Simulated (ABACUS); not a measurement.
**Bi: equation of state with BLYP**

Bi:

```
Bi
1.0
    -1.98143    1.98143    1.98143
     1.98143   -1.98143    1.98143
     1.98143    1.98143   -1.98143
Bi
1
Direct
  0.00000 0.00000 0.00000
```

This isn't the form of Bi at room conditions, which is rhombohedral.

```
Program             : ABACUS 3.10.1
Task                : equation of state
Functional          : BLYP
Potentials or basis : SPMS ONCV 1.0 PBE
Cutoff              : 1361 eV
Density cutoff      : 5442 eV
Basis               : DZP LCAO (the cutoffs set its grid)
k mesh              : 8 × 8 × 8
Occupations         : fermi-dirac, width 0.05 eV
Spin                : no spin polarisation
```

The equilibrium volume is 34.98 Å³/atom (rough: see the caveat). The bulk modulus is 41 GPa (rough).

Energy against volume, from the lowest point:
```
volume (Å³/atom)  energy (meV/atom)
          29.250             155.57
          30.495              80.66
          31.739              30.40
          32.984               0.00
```

All runs of the series together: 11 s on 4 threads of Intel(R) Xeon(R) Platinum 8488C (Sapphire Rapids), on a shared host.

Caveat: the atomic orbitals were generated for these runs and aren't a published set; the minimum lies near or beyond the end of the volumes run; the potentials were made for another functional, which shifts forces and pressure; the basis of atomic orbitals isn't converged, which shifts pressures, moduli and gaps.
